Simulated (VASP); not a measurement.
# NbB2 (P6/mmm) in VASP: notebook, part 2 of 2

VASP 6.6.1. Earlier steps stand in the parts before.

### 5 Single point, PBEsol

INCAR reads:

```
ADDGRID = F
ALGO = Normal
EDIFF = 1E-7
ENCUT = 550
GGA = PS
ISIF = 2
ISMEAR = -1
LASPH = T
LCHARG = F
LREAL = Auto
LWAVE = F
NELM = 100
PREC = Accurate
SIGMA = 0.1
```

KPOINTS reads:

```
k-points
0
Gamma
  13 13 11
```

POSCAR reads:

```
NbB2
1.0
    3.0860000000      0.0000000000      0.0000000000
   -1.5430000000      2.6725543961      0.0000000000
    0.0000000000      0.0000000000      3.3060000000
Nb B
1 2
Direct
    0.0000000000      0.0000000000      0.0000000000
    0.6666666667      0.3333333333      0.5000000000
    0.3333333333      0.6666666667      0.5000000000
```

Potentials or basis: VASP PAW PBE potentials, release 64 (Nb_sv, B).

The run is started by

```
$ cat potpaw_PBE.64/Nb_sv/POTCAR potpaw_PBE.64/B/POTCAR > POTCAR
$ mpirun -np 1 vasp_std > vasp.out
```

OUTCAR:

```text
EDIFF = 1E-7
   ENCUT = 550
   GGA = PS
   ISIF = 2
   ISMEAR = -1
   LASPH = T
   LREAL = Auto
   NELM = 100
   PREC = Accurate

 Found    126 irreducible k-points:

 Following reciprocal coordinates:
            Coordinates               Weight
  0.000000  0.000000  0.000000      1.000000
  0.076923 -0.000000  0.000000      6.000000
  0.153846  0.000000  0.000000      6.000000
  0.230769 -0.000000  0.000000      6.000000
  0.307692  0.000000  0.000000      6.000000
  0.384615 -0.000000  0.000000      6.000000
   k-points           NKPTS =    126   k-points in BZ     NKDIM =    126   number of bands    NBANDS=     13
   number of dos      NEDOS =    301   number of ions     NIONS =      3
   total plane-waves  NPLWV =  16128
   dimension x,y,z NGX =    24 NGY =   24 NGZ =   28
   dimension x,y,z NGXF=    48 NGYF=   48 NGZF=   56
   ions per type =               1   2
   NGX,Y,Z   is equivalent  to a cutoff of  12.93, 12.93, 14.08 a.u.
   NGXF,Y,Z  is equivalent  to a cutoff of  25.86, 25.86, 28.16 a.u.
 SYSTEM =  unknown system
   PREC   = accura    normal or accurate (medium, high low for compatibility)
   ISTART =      0    job   : 0-new  1-cont  2-samecut
   ICHARG =      2    charge: 1-file 2-atom 10-const
[... 63 lines left out ...]
  band No.  band energies     occupation
      1     -42.9923      2.00000
      2     -19.2131      2.00000
      3     -18.7379      2.00000
      4     -18.7379      2.00000
      5      -1.7249      2.00000
      6       8.2722      2.00000
      7       8.2908      2.00000
      8       8.2908      2.00000
      9       9.4628      2.00000
     10      13.9279      0.00001
     11      13.9279      0.00001
     12      15.8237      0.00000
     13      15.8238      0.00000
[... 66 lines left out ...]
  band No.  band energies     occupation
      1     -42.9089      2.00000
      2     -19.4315      2.00000
      3     -19.0927      2.00000
      4     -18.8981      2.00000
      5       0.9013      2.00000
      6       4.0826      2.00000
      7       7.5293      2.00000
      8       8.3453      2.00000
      9       8.4217      2.00000
     10      13.0816      0.02600
     11      14.6879      0.00000
     12      14.7237      0.00000
     13      14.9432      0.00000

 [... further k-points ...]
[... 5 lines left out ...]
  --------------------------------------------------------------------------------------
  -------------------------------------------------------------------------------------
  Total        0.2248484      0.2248484     -0.2471260      0.0000000      0.0000000      0.0000000
  in kB       13.2121981     13.2121981    -14.5212413      0.0000000      0.0000000      0.0000000
  external PRESSURE =       3.9677183 kB  Pullay stress =       0.0000000 kB

 VOLUME and BASIS-vectors are now :
 -----------------------------------------------------------------------------
  energy-cutoff  :      550.00
  volume of cell :       27.27
      direct lattice vectors                 reciprocal lattice vectors
     3.086000000  0.000000000  0.000000000     0.324044070  0.187086931  0.000000000
    -1.543000000  2.672554396  0.000000000     0.000000000  0.374173862  0.000000000
     0.000000000  0.000000000  3.306000000     0.000000000  0.000000000  0.302480339

 POSITION                                       TOTAL-FORCE (eV/Angst)
 -----------------------------------------------------------------------------------
      0.00000      0.00000      0.00000        -0.000000      0.000000      0.000000
      1.54300      0.89085      1.65300         0.000000      0.000000      0.000000
     -0.00000      1.78170      1.65300        -0.000000     -0.000000      0.000000
 -----------------------------------------------------------------------------------
    total drift:                               -0.000000      0.000000     -0.000000

  FREE ENERGIE OF THE ION-ELECTRON SYSTEM (eV)
  ---------------------------------------------------
  free  energy   TOTEN  =       -27.4216656230 eV

  energy  without entropy=      -27.3896101019  energy(sigma->0) =      -27.40563786
```

OSZICAR:

```text
N       E                     dE             d eps       ncg     rms          rms(c)
DAV:   1     0.154218905010E+03    0.15422E+03   -0.10415E+04  3276   0.150E+03
DAV:   2    -0.209260015899E+02   -0.17514E+03   -0.17028E+03  3806   0.495E+02
DAV:   3    -0.302406780291E+02   -0.93147E+01   -0.89991E+01  4953   0.915E+01
DAV:   4    -0.306768117816E+02   -0.43613E+00   -0.43464E+00  5102   0.198E+01
DAV:   5    -0.306909773427E+02   -0.14166E-01   -0.14151E-01  5193   0.298E+00    0.121E+01
DAV:   6    -0.274029267606E+02    0.32881E+01   -0.15516E+01  5425   0.325E+01    0.306E+00
DAV:   7    -0.274222644672E+02   -0.19338E-01   -0.46118E-01  3948   0.686E+00    0.192E+00
DAV:   8    -0.274216349379E+02    0.62953E-03   -0.76293E-02  6221   0.248E+00    0.435E-01
DAV:   9    -0.274218430962E+02   -0.20816E-03   -0.29876E-03  4847   0.636E-01    0.116E-01
DAV:  10    -0.274216641589E+02    0.17894E-03   -0.38183E-04  4100   0.179E-01    0.361E-02
DAV:  11    -0.274216673147E+02   -0.31558E-05   -0.24765E-05  4792   0.681E-02    0.184E-02
DAV:  12    -0.274216657918E+02    0.15230E-05   -0.70132E-06  5289   0.367E-02    0.582E-03
DAV:  13    -0.274216656893E+02    0.10246E-06   -0.13119E-06  4739   0.118E-02    0.342E-03
DAV:  14    -0.274216656230E+02    0.66251E-07   -0.12230E-07  2478   0.536E-03
   1 F= -.27421666E+02 E0= -.27405638E+02  d E =-.320555E-01
```

stdout:

```text
POSCAR found type information on POSCAR NbB
 POSCAR found :  2 types and       3 ions
 scaLAPACK will be used
 -----------------------------------------------------------------------------
|                                                                             |
[... 39 lines left out ...]
|     molecular-dynamics runs (even for insulators or semiconductors),        |
|     since the presence of unoccupied bands improves wavefunction            |
|     prediction and helps to suppress 'band-crossings'.                      |
|                                                                             |
 -----------------------------------------------------------------------------
```

The run converged, but some of its settings lie outside the range that counts as converged, so its numbers aren't taken as properties of the crystal.

What came out:

* Free energy: -27.4217 eV
* Pressure: 0.4 GPa
* Band gap on the k mesh: none (metal or under the smearing width)

Caveat: the PAW data sets were made with another functional, which shifts forces and pressure a little.

### 6 Single point, PBEsol

INCAR is that of step 5.

KPOINTS is that of step 5.

POSCAR reads:

```
NbB2
1.0
    3.0860000000      0.0000000000      0.0000000000
   -1.5430000000      2.6725543961      0.0000000000
    0.0000000000      0.0000000000      3.3060000000
Nb B
1 2
Direct
    0.0208180000      0.0120650000      0.0359150000
    0.6657310000      0.3344820000      0.5108780000
    0.3424960000      0.7033000000      0.5004230000
```

Potentials or basis: VASP PAW PBE potentials, release 64 (Nb_sv, B).

The run is started by

```
$ cat potpaw_PBE.64/Nb_sv/POTCAR potpaw_PBE.64/B/POTCAR > POTCAR
$ mpirun -np 1 vasp_std > vasp.out
```

OUTCAR:

```text
EDIFF = 1E-7
   ENCUT = 550
   GGA = PS
   ISIF = 2
   ISMEAR = -1
   LASPH = T
   LREAL = Auto
   NELM = 100
   PREC = Accurate

 Found    930 irreducible k-points:

 Following reciprocal coordinates:
            Coordinates               Weight
  0.000000  0.000000  0.000000      1.000000
  0.076923 -0.000000  0.000000      2.000000
  0.000000  0.076923  0.000000      2.000000
 -0.076923  0.076923  0.000000      2.000000
  0.153846  0.000000  0.000000      2.000000
  0.000000  0.153846  0.000000      2.000000
   k-points           NKPTS =    930   k-points in BZ     NKDIM =    930   number of bands    NBANDS=     13
   number of dos      NEDOS =    301   number of ions     NIONS =      3
   total plane-waves  NPLWV =  16128
   dimension x,y,z NGX =    24 NGY =   24 NGZ =   28
   dimension x,y,z NGXF=    48 NGYF=   48 NGZF=   56
   ions per type =               1   2
   NGX,Y,Z   is equivalent  to a cutoff of  12.93, 12.93, 14.08 a.u.
   NGXF,Y,Z  is equivalent  to a cutoff of  25.86, 25.86, 28.16 a.u.
 SYSTEM =  unknown system
   PREC   = accura    normal or accurate (medium, high low for compatibility)
   ISTART =      0    job   : 0-new  1-cont  2-samecut
   ICHARG =      2    charge: 1-file 2-atom 10-const
[... 62 lines left out ...]
  band No.  band energies     occupation
      1     -42.9895      2.00000
      2     -19.2172      2.00000
      3     -18.7653      2.00000
      4     -18.7168      2.00000
      5      -1.7178      2.00000
      6       7.8504      2.00000
      7       8.0070      2.00000
      8       8.5869      2.00000
      9       9.7624      2.00000
     10      13.6877      0.00005
     11      13.9106      0.00001
     12      15.4691      0.00000
     13      15.9242      0.00000
[... 66 lines left out ...]
  band No.  band energies     occupation
      1     -42.9690      2.00000
      2     -19.1885      2.00000
      3     -18.8960      2.00000
      4     -18.8043      2.00000
      5      -1.2471      2.00000
      6       6.8831      2.00000
      7       8.1565      2.00000
      8       8.7027      2.00000
      9       9.2882      2.00000
     10      13.3842      0.00099
     11      13.9513      0.00000
     12      14.6638      0.00000
     13      14.9518      0.00000

 [... further k-points ...]
[... 5 lines left out ...]
  --------------------------------------------------------------------------------------
  -------------------------------------------------------------------------------------
  Total        0.7544997      0.8413225      0.1298018     -0.0901625     -0.1173296      0.3523665
  in kB       44.3347541     49.4365055      7.6272122     -5.2979885     -6.8943437     20.7052206
  external PRESSURE =      33.7994906 kB  Pullay stress =       0.0000000 kB

 VOLUME and BASIS-vectors are now :
 -----------------------------------------------------------------------------
  energy-cutoff  :      550.00
  volume of cell :       27.27
      direct lattice vectors                 reciprocal lattice vectors
     3.086000000  0.000000000  0.000000000     0.324044070  0.187086931  0.000000000
    -1.543000000  2.672554396  0.000000000     0.000000000  0.374173862  0.000000000
     0.000000000  0.000000000  3.306000000     0.000000000  0.000000000  0.302480339

 POSITION                                       TOTAL-FORCE (eV/Angst)
 -----------------------------------------------------------------------------------
      0.04563      0.03224      0.11873        -0.813890      0.229943     -1.543969
      1.53834      0.89392      1.68896         0.153725      1.347217      0.560747
     -0.02825      1.87961      1.65440         0.660165     -1.577160      0.983222
 -----------------------------------------------------------------------------------
    total drift:                                0.000656     -0.000638     -0.000304

  FREE ENERGIE OF THE ION-ELECTRON SYSTEM (eV)
  ---------------------------------------------------
  free  energy   TOTEN  =       -27.2445549978 eV

  energy  without entropy=      -27.2112175786  energy(sigma->0) =      -27.22788629
```

stdout:

```text
POSCAR found type information on POSCAR NbB
 POSCAR found :  2 types and       3 ions
 scaLAPACK will be used
 -----------------------------------------------------------------------------
|                                                                             |
|                                                                             |
|     You have a (more or less) 'small supercell' and for smaller cells       |
|     it is recommended to use the reciprocal-space projection scheme!        |
|     The real-space optimization is not efficient for small cells and it     |
|     is also less accurate ...                                               |
|     Therefore, set LREAL=.FALSE. in the INCAR file.                         |
|                                                                             |
 -----------------------------------------------------------------------------

 -----------------------------------------------------------------------------
|                                                                             |
|                                                                             |
|     You enforced a specific xc type in the INCAR file but a different       |
|     I HOPE YOU KNOW WHAT YOU ARE DOING!                                     |
|                                                                             |
 -----------------------------------------------------------------------------

 LDA part: xc-table for (Slater+PW92), standard interpolation
 POSCAR, INCAR and KPOINTS ok, starting setup
 FFT: planning ... GRIDC
 FFT: planning ... GRID_SOFT
 FFT: planning ... GRID
 WAVECAR not read
 entering main loop
```

These settings aren't checked as converged: the numbers below hold their error.

What came out:

| Quantity | Value |
| --- | --- |
| Free energy | -27.2446 eV |
| Pressure | 3.4 GPa |
| Largest force | 1.972 eV/Å |
| Band gap on the k mesh | none (metal or under the smearing width) |

Caveat: the PAW data sets were made with another functional, which shifts forces and pressure a little.
